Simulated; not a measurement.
# Ag3Sb (Pmm2): electronic heat capacity and spin susceptibility from the density of states

These are results of DFT r2SCAN, scalar-relativistic, plane waves, PAW, not measurements.

Plane waves to 500 eV, a k mesh through Γ of 14×10×8 on the computed 4-atom cell and Gaussian smearing (0.10 eV); no spin polarisation.

Relaxed cell: Pmm2, a = 3.309 Å, b = 4.673 Å, c = 5.098 Å, α = 90.00°, β = 90.00°, γ = 90.00°, 4 atoms in the primitive cell. Whether it is the stable form of this composition wasn't checked.

The density of states at the Fermi level is 1.085 states/eV in the cell of 4 atoms (1 formula unit; both spins, tetrahedra on a 21×15×12 mesh).

**Question.** What Sommerfeld coefficient and Pauli susceptibility does this give?

**Answer.** Per formula unit N(E_F) = 1.085 states/eV. γ = (π²/3) k_B² N(E_F) N_A = 2.357 mJ/(mol K²) per state/eV, so γ = 2.6 mJ/(mol K²), a mole of formula units. χ_P = μ_B² N(E_F) N_A = 3.23×10⁻⁵ emu/mol per state/eV gives 3.5×10⁻⁵ emu/mol. This is the bare band result: a measured γ of the same phase is as a rule larger by a factor 1 + λ from phonons and spin fluctuations, the spin part of χ is larger by the Stoner factor, and a measured χ also holds orbital and core terms. N(E_F) at one energy is sensitive to the mesh where the density of states has sharp peaks.

Spin-orbit coupling is left out, which matters for the bands of heavy elements.

Cost: 1 run of about 4.4 core-minutes, on Intel Xeon 6975P-C (Granite Rapids) (shared hosts).